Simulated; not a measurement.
## Polymorphs of InGaAs2

Method: DFT PBE, scalar-relativistic, plane waves, PAW. Settings: cutoff 420 eV, Γ-centred meshes spaced at most about 0.3 Å⁻¹, and about 0.25 Å⁻¹ or finer for metals (2π included), Gaussian smearing. No spin polarisation.

Formation energies are uncorrected and refer to the elements' standard structures at the same level.

Temperature and zero-point effects are left out. The comparison covers the computed candidates alone. The k mesh leaves some 4 meV/atom of noise in the energy of each metallic cell. The zero gap of P-4m2, R3m may come from the functional, which often closes small gaps. The reference form of As is held partly by dispersion forces, which this level lacks.

Invented guesses and database cells were relaxed alike, and ends that match in structure were merged. ΔE counts from the first row. Coordination counts As atoms around Ga and In (those within 1.25 times the shortest such distance or 1.15 times the sum of covalent radii, 1.27 where that leaves under three; a plus sign parts nearer from farther groups; the shortest distance is added where it exceeds 1.18 times the sum of covalent radii). The ends were matched against large subsets of the Crystallography Open Database and the Materials Project, so a missing match doesn't prove that a structure is unreported.

```tsv
#	reached from	type and space group	atoms	Å³/atom	coordination	ΔE (meV/atom)	gap on mesh (eV)	in databases
1	a Materials Project cell	P-4m2 (No. 115)	4	26.6	In 4, Ga 4	0	0.00	Materials Project
2	a Materials Project cell	R3m (No. 160)	4	26.7	In 4, Ga 4	9	0.00	Materials Project
3	random cell	P4/mmm (No. 123)	4	22.3	In 4, Ga 4	382	0.00	no match
4	random cell	P4/mmm (No. 123)	4	21.7	In 8, Ga 4	408	0.00	no match
5	random cell	P3m1 (No. 156)	4	26.7	In 1+1, Ga 3	534	0.00	no match
6	random cell	P6mm (No. 183)	4	27.9	In 6 from 3.2 Å, Ga 6 from 3.0 Å	560	0.00	no match
```

The lowest: Space group P-4m2 (No. 115), tetragonal, a = 4.209 Å, c = 6.000 Å. Around In lie 4 As at 2.65 Å; around Ga lie 4 As at 2.52 Å; As has 2 Ga at 2.52 Å and 2 In at 2.65 Å. Its energy over the elements is −0.28 eV/atom. A negative formation energy is needed for stability but isn't enough: competing phases decide. Materials Project cells can be hypothetical, and an observed structure of this formula, if there is one, may be missing.

```cif
data_structure
_symmetry_space_group_name_H-M 'P-4m2'
_symmetry_Int_Tables_number 115
_cell_length_a 4.2087
_cell_length_b 4.2087
_cell_length_c 6.0004
_cell_angle_alpha 90.000
_cell_angle_beta 90.000
_cell_angle_gamma 90.000
_cell_volume 106.29
loop_
_atom_site_label
_atom_site_type_symbol
_atom_site_symmetry_multiplicity
_atom_site_Wyckoff_symbol
_atom_site_fract_x
_atom_site_fract_y
_atom_site_fract_z
_atom_site_occupancy
In1 In 1 d 0.00000 0.00000 0.50000 1
Ga1 Ga 1 b 0.50000 0.50000 0.00000 1
As1 As 2 g 0.50000 0.00000 0.76927 1
```

The second: Space group R3m (No. 160), trigonal, a = 4.221 Å, c = 20.741 Å. Around In lie 4 As at 2.63–2.68 Å; around Ga lie 4 As at 2.48–2.56 Å; around As on its first site lie 1 Ga at 2.48 Å and 3 In at 2.63 Å; As on its second site is surrounded by 3 Ga at 2.56 Å and 1 In at 2.68 Å. Counting As atoms around Ga and In, the first and the second both have In 4, Ga 4. Cells relaxed within their symmetry can be saddle points. Some types were kept out of the candidates beforehand, so the set may lack a known form.
